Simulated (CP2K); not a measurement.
Runs of CP2K 2026.2 on SiTe2. The structure is trigonal, space group P-3m1 (No. 164). Conventional cell: a = 3.800 Å, b = 3.800 Å, c = 7.079 Å, α = 90.00°, β = 90.00°, γ = 120.00°. Te (site symmetry 3m) is surrounded by 3 Si at 2.72 Å. Si (site symmetry -3m) has 6 Te at 2.72 Å as nearest neighbours. The cell comes from a database or a generator and needn't be the stable form of this composition.

```tsv
task	level	potentials or basis	cell	k mesh	smearing	EPS_DEFAULT	NGRIDS	EXTRAPOLATION	optimiser	most steps	gap on the mesh (eV)	pressure (GPa)	largest force (eV/Å)
relaxation of cell and atoms	LDA	GTH_POTENTIALS Te GTH-PADE-q6, Si GTH-PADE-q4; TZVP-MOLOPT-PBE-GTH basis	relaxed	6 × 6 × 3	fermi-dirac 0.0259 eV	1.0E-10	4	USE_PREV_P	BFGS	40	none	0.0	0.02
band structure	TASK	POTENTIAL_UZH Te GTH-SCAN-q6, Si GTH-SCAN-q4; TZVP-MOLOPT-SCAN-GTH basis	as given	8 × 8 × 4	fermi-dirac 0.05 eV	1.0E-9	5	-	-	-	none	3.4	0.02
band structure	SCAN	POTENTIAL_UZH Te GTH-SCAN-q6, Si GTH-SCAN-q4; TZVP-MOLOPT-SCAN-GTH basis	as given	8 × 8 × 4	fermi-dirac 0.0259 eV	1.0E-10	5	-	-	-	none	(a)	0.14
band structure	LDA	GTH_POTENTIALS Te GTH-PADE-q6, Si GTH-PADE-q4; TZVP-MOLOPT-PBE-GTH basis	as given	8 × 8 × 4	fermi-dirac 0.05 eV	1.0E-9	4	-	-	-	none	-1.9	(b)
band structure	r2SCAN	POTENTIAL_UZH Te GTH-SCAN-q6, Si GTH-SCAN-q4; TZVP-MOLOPT-SCAN-GTH basis	as given	8 × 8 × 4	fermi-dirac 0.05 eV	1.0E-10	5	-	-	-	none	0.2	0.15
```

Alike in all rows: no spin polarisation.

Estimate the missing entries.

(a) 0.1; (b) 0.11.

Caveats: the basis of atomic orbitals isn't converged, which shifts pressures, moduli and gaps; the potentials were made for another functional, which shifts forces and pressure (some runs).

A k mesh can miss the band edges, and the runs leave out spin-orbit coupling on Te.

A gap of «none» marks a metal or a gap under the smearing width.

Not every run made on this cell is shown here.

Wall time of the runs with 3 atoms in the input: LDA band structure, 13 s; TASK band structure, 33 s; r2SCAN band structure, 34 s; SCAN band structure, 65 s; LDA cell relaxation, 3.4 min. They ran on one thread of Arm Neoverse V2 or Intel Xeon 6975P-C (Granite Rapids). Launch command of the longest: `OMP_NUM_THREADS=1 cp2k.psmp -i site2_vcrelax.inp -o site2_vcrelax.out`. The times give a sense of scale, and aren't a controlled comparison. The hosts were shared, so the times are rough.
